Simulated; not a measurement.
**WO₃: enthalpy under pressure, worked through**

These are results of DFT PBE+U, scalar-relativistic, plane waves, PAW, not measurements. Settings: 420 eV cutoff, 6×6×8 k-mesh, Gaussian smearing of 0.02 eV, no spin polarisation, U_eff W 6.2 eV on d shells.

Reference structure (relaxed):

```
W O
1.0
     7.44347    0.00000    0.00000
    -3.72173    6.44623    0.00000
     0.00000    0.00000    3.82725
W O
3 9
Cartesian
  1.8609 3.2231 0.0000
  -1.8609 3.2231 0.0000
  3.7217 0.0000 0.0000
  0.0000 2.7621 0.0000
  1.3296 5.0652 0.0000
  3.7217 3.6841 0.0000
  5.0514 1.3811 0.0000
  -1.8609 3.2231 1.9136
  3.7217 0.0000 1.9136
  1.8609 3.2231 1.9136
  -1.3296 5.0652 0.0000
  2.3921 1.3811 0.0000
```

Cell and atoms were relaxed at each target pressure within the start's symmetry (P6/mmm), at zero temperature; other phases can be more stable under pressure. H = E + PV with P the target; E is the free energy at the smearing used, whose derivative the pressure is, per atom and counted from zero pressure.

Spin-orbit coupling is left out, which matters for the bands and energies of heavy elements.

```
P (GPa) V (Å³/atom) E − E0 (meV) H − H0 (meV)
      0       15.303           0.0           0.0
      3       15.054           2.3         284.2
      8       14.673          15.3         747.9
     15       14.195          49.5        1378.5
     30       13.350         166.7        2666.5
```

Task: Thermodynamics gives dH/dP = V along a relaxed path. Integrate V over P by the trapezoid rule and compare with the computed enthalpies.

Result: With 1 eV/Å³ = 160.22 GPa, each step adds the mean volume times ΔP / 160.22:
```csv
P (GPa),∫V dP (meV),H − H0 (meV),difference (meV)
3,284.2,284.2,0.0
8,748.1,747.9,0.1
15,1378.7,1378.5,0.3
30,2668.2,2666.5,1.7
```

V(P) curves upward, so the trapezoid rule runs high; integrating a smooth curve through the same points puts that excess at about 2.2 meV at 30 GPa, against the 1.7 meV found.

Task: At 30 GPa, how much of the enthalpy change is stored energy and how much is the PV term?

Result: E rises by 167 meV/atom and PV is 30 × 13.350 / 160.22 = 2500 meV/atom, so PV makes 94 % of ΔH. So between rival structures at high pressure a small difference in volume can outweigh the difference in energy: 1 % of this volume is worth 25.0 meV/atom at this pressure.

Task: What bulk modulus do the lowest pressures give, and how is the compression shared among the axes?

Result: From the pressures that the runs reached, -3.05 GPa (15.577 Å³) and 3.00 GPa (15.054 Å³), B = −ΔP/Δln V = 6.05 / 0.0341 = 177 GPa, a mean over that range. The linear compressibilities −Δln(length)/ΔP are 2.04 along a, 2.04 along b, 1.55 along c (in TPa⁻¹). With fixed angles they add up to 1/B: 5.63 against 5.63. Softest: a and b, at 36 % of the volume change per axis.

Task: The gap is 1.080 eV at -3.05 GPa and 1.134 eV at 3.00 GPa. What pressure coefficient and volume deformation potential follow?

Result: dE_g/dP = 9.1 meV/GPa, and a_V = dE_g/d ln V = −B dE_g/dP = -1.61 eV. A gap that closes or barely moves under pressure is usual where the conduction edge lies away from the zone centre, has d character, or where the bands broaden faster than they shift. If the edges move to other points of the zone within the range, this is a mean of two slopes. Gaps are Kohn–Sham gaps over the whole zone.

This form isn't the usual stable structure of the compound.

Timing: 12 of the runs behind this (inputs of 12 atoms) needed 30 s to 3 min of wall time each (median 72 s), on 2 threads of Intel Xeon Platinum 8375C (Ice Lake) or Intel Xeon at 2.5 GHz (Skylake/Cascade Lake). Of these: PBE+U cell relaxation, 75 s. Launch command: `dft run input.yaml --threads 2 --pin off --max-ram 5120MiB --backend cpu --events-out ev --progress --plain --runs-dir out`. The hosts were shared, and the program was a development build.
